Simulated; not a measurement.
## BaSn5 under changes of volume

One of the cells (30.636 Å³/atom); the others are scaled copies at fixed shape and fractional positions:

```
Ba Sn
1.0
     5.38735    0.00000    0.00000
    -2.69367    4.66558    0.00000
     0.00000    0.00000    7.31306
Ba Sn
1 5
Direct
  0.00000 0.00000 0.50000
  0.33333 0.66667 0.79599
  0.33333 0.66667 0.20401
  0.66667 0.33333 0.20401
  0.00000 0.00000 0.00000
  0.66667 0.33333 0.79599
```

The cell is a database's computed one.

```yaml
Program: an electronic-structure code
Functional: PBE
Potentials_or_basis: built-in PAW
Cutoff: "420 eV (not typed: the program's choice for these potentials)"
k_mesh: 6 × 6 × 4
Occupations: fermi-dirac, width 0.05 eV
Spin: no spin polarisation
```

```csv
volume (Å³/atom),energy over the lowest point (meV/atom),pressure (GPa),largest force (eV/Å)
28.798,?,?,?
29.410,13.60,2.7,0.139
30.023,5.41,1.6,0.075
30.636,1.01,0.7,0.016
31.248,0.00,-0.1,0.039
31.861,2.05,-0.9,0.089
32.474,6.83,-1.6,0.135
```

**Question.** What does the run at 28.798 Å³/atom give?

**Answer.** Energy over the lowest point 26.01 meV/atom; pressure 3.8 GPa; largest force 0.211 eV/Å.

Worked out: A Birch-Murnaghan fit of order 3 (a polynomial in V^(-2/3)) to the other rows has its minimum at 31.13 Å³/atom with B0 = V·E''(V) = 41 GPa and B' = 4.5 at fixed shape and positions, which overstates the stiffness. It gives 25.99 meV/atom at 28.798 Å³/atom, against the run's 26.01, and -dE/dV = 3.8 GPa, against 3.8.

Energies are extrapolated to zero smearing.

Timing: 7 timed runs behind this (PBE single point; inputs of 6 atoms) took 5.9 to 8.7 s of wall time each (median 6.5 s), on 2 threads of Arm Neoverse V1. Launch command: `dft run input.yaml --threads 2 --pin off --max-ram 5120MiB --backend cpu --events-out ev --progress --plain --runs-dir out`. The hosts were shared with other jobs. The program was a development build.
